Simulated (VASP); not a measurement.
Input of a VASP 6.6.1 run:

The input INCAR:

```
SYSTEM = Na3BiO3
PREC = Accurate
ENCUT = 520
EDIFF = 1E-8
ISMEAR = -1
SIGMA = 0.02
LREAL = Auto
LASPH = .TRUE.
NELM = 100
ALGO = Fast
ISIF = 2
LWAVE = .FALSE.
LCHARG = .FALSE.
GGA = PE
LEFG = .TRUE.
NBANDS = 128
```

The input KPOINTS:

```
Automatic mesh
0
G
  4 4 4
  0 0 0
```

POSCAR

```
Na3BiO3
1.0
   -4.7963406556      4.7963406556      4.7963406556
    4.7963406556     -4.7963406556      4.7963406556
    4.7963406556      4.7963406556     -4.7963406556
Na Bi O
12 4 12
Direct
    0.2464840100      0.7212087400      0.7212087400
    0.7212087400      0.7212087400      0.2464840100
    0.7212087400      0.2464840100      0.7212087400
    0.0000000000      0.5252752700      0.2787912600
    0.0000000000      0.2787912600      0.5252752700
    0.7535159900      0.4747247300      0.4747247300
    0.4747247300      0.4747247300      0.7535159900
    0.5252752700      0.2787912600      0.0000000000
    0.2787912600      0.0000000000      0.5252752700
    0.5252752700      0.0000000000      0.2787912600
    0.4747247300      0.7535159900      0.4747247300
    0.2787912600      0.5252752700      0.0000000000
    0.0000000000      0.7164362300      0.0000000000
    0.0000000000      0.0000000000      0.7164362300
    0.2835637700      0.2835637700      0.2835637700
    0.7164362300      0.0000000000      0.0000000000
    0.4855904300      0.2564525100      0.4855904300
    0.2564525100      0.4855904300      0.4855904300
    0.4855904300      0.4855904300      0.2564525100
    0.5144095700      0.7708620800      0.0000000000
    0.7708620800      0.0000000000      0.5144095700
    0.5144095700      0.0000000000      0.7708620800
    0.2291379200      0.7435474900      0.2291379200
    0.7708620800      0.5144095700      0.0000000000
    0.0000000000      0.5144095700      0.7708620800
    0.2291379200      0.2291379200      0.7435474900
    0.7435474900      0.2291379200      0.2291379200
    0.0000000000      0.7708620800      0.5144095700
```

Potentials or basis: VASP PAW PBE potentials, release 64 (Na_pv, Bi_d, O).

Command:

```console
$ cat potpaw_PBE.64/Na_pv/POTCAR potpaw_PBE.64/Bi_d/POTCAR potpaw_PBE.64/O/POTCAR > POTCAR
$ mpirun -np 1 vasp_std > vasp.out
```

(1) What does it give for the band gap on the k mesh?

(2) Estimate the largest force.

Results:

(1) 3.03 eV, direct.

(2) 0.275 eV/Å.

Caveat: spin-orbit coupling is left out, which as a rule narrows the gap of such compounds by several tenths of an eV.

Cost: the VASP run behind this (28 atoms in its input) took 33 min of wall time on one MPI rank of Intel Xeon Platinum 8375C (Ice Lake). The host was shared with other jobs, which can slow a run.
